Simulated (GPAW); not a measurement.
Runs of GPAW 26.7.0 on ScF3. It takes space group Pm-3m (No. 221, cubic). Conventional cell: a = 4.012 Å, b = 4.012 Å, c = 4.012 Å, α = 90.00°, β = 90.00°, γ = 90.00°. Sc (site symmetry m-3m) is surrounded by 6 F at 2.01 Å. F (site symmetry 4/mmm) has 2 Sc at 2.01 Å as nearest neighbours. 

```csv
level,potentials or basis,U,band points,gap on the mesh (eV),pressure (GPa)
r2SCAN,"GPAW PAW data sets (gpaw-data 1.2.1), pw",-,60,7.09,(a)
PBEsol+U,"PAW data sets generated in the run's folder for this functional, pw",Sc d U = 3 eV,80,7.26,(c)
PBEsol,"PAW data sets generated in the run's folder for this functional, pw",-,80,6.30,-0.5
PBEsol+U,"PAW data sets generated in the run's folder for this functional, pw",Sc d U = 2 eV,80,6.93,1.4
PBEsol+U,"PAW data sets generated in the run's folder for this functional, pw",Sc d U = 4 eV,80,7.60,(b)
```

Alike in all rows: task band structure; no spin polarisation; cell as given; k mesh 7 × 7 × 7; cutoff (eV) 800; smearing fermi-dirac 0.05 eV.

Fill in the values left out.

(a) -0.2; (b) 3.5; (c) 2.5.

Caveats: the PAW data sets were made with another functional, which shifts forces and pressure a little (some runs).

A k mesh can miss the band edges.

Wall time of the runs with 4 atoms in the input: PBEsol band structure, 3 min on one thread of AMD EPYC 7R43 (Zen 3); PBEsol+U band structure (3 runs), 2.8 to 3.4 min each on one thread of AMD EPYC 7R43 (Zen 3); r2SCAN band structure, 6.9 min on one thread of Intel Xeon Platinum 8259CL (Skylake/Cascade Lake). Each time covers all that its run computed. The hosts were shared, so the times are rough.
